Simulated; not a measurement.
# LaOF from a semilocal functional to hybrids

```cif
data_structure
_symmetry_space_group_name_H-M 'R-3m:H'
_symmetry_Int_Tables_number 166
_cell_length_a 4.0477
_cell_length_b 4.0477
_cell_length_c 20.2725
_cell_angle_alpha 90.000
_cell_angle_beta 90.000
_cell_angle_gamma 120.000
_cell_volume 287.65
loop_
_atom_site_label
_atom_site_type_symbol
_atom_site_symmetry_multiplicity
_atom_site_Wyckoff_symbol
_atom_site_fract_x
_atom_site_fract_y
_atom_site_fract_z
_atom_site_occupancy
La1 La 6 c 0.33333 0.66667 0.90819 1
O1 O 6 c 0.33333 0.66667 0.78977 1
F1 F 6 c 0.66667 0.33333 0.70432 1
```

All runs: unnamed code, plane waves and PAW, scalar-relativistic (no spin–orbit coupling), 4×4×4 k-mesh, Gaussian smearing of 0.05 eV, no spin polarisation. Semilocal reference PBE: gap 4.58 eV, pressure 1.5 GPa. The hybrids carry no U.

How do gap and pressure depend on the exact exchange?


```json
{"functional": "PBE0-type hybrid with an exact-exchange fraction of 0.1", "gap": "5.62 eV", "pressure (GPa)": "0.6", "cutoff (eV)": "420", "core-seconds": "90"}
{"functional": "HSE06-type hybrid with a screening parameter of 0.15 Å⁻¹", "gap": "6.50 eV", "pressure (GPa)": "-0.7", "cutoff (eV)": "420", "core-seconds": "91"}
{"functional": "B3LYP", "gap": "6.65 eV", "pressure (GPa)": "3.1", "cutoff (eV)": "420", "core-seconds": "94"}
{"functional": "HSE06-type hybrid with an exact-exchange fraction of 0.45 and a screening parameter of 0.3 Å⁻¹", "gap": "7.11 eV", "pressure (GPa)": "-2.2", "cutoff (eV)": "420", "core-seconds": "110"}
{"functional": "PBE0-type hybrid with an exact-exchange fraction taken as 1/ε∞", "gap": "7.32 eV", "pressure (GPa)": "-0.9", "cutoff (eV)": "420", "core-seconds": "200"}
```

In the PBE0 form the gap grows almost linearly with the exact-exchange fraction, by 0.99 eV for each tenth. The dielectric-dependent PBE0 form takes the fraction 0.277 = 1/ε∞, that is ε∞ = 3.6. On shared hosts the hybrid runs at the reference's cutoff took roughly 18 to 41 times the core time of the semilocal one on the same mesh, with some more bands.

Caveats: core times come from shared hosts and scatter; gaps are read on a coarse mesh; stress loosely converged.

Hardware used for the timed runs behind this: 8 threads of Arm Neoverse V1. The machines were shared with other jobs. The program was a development build.
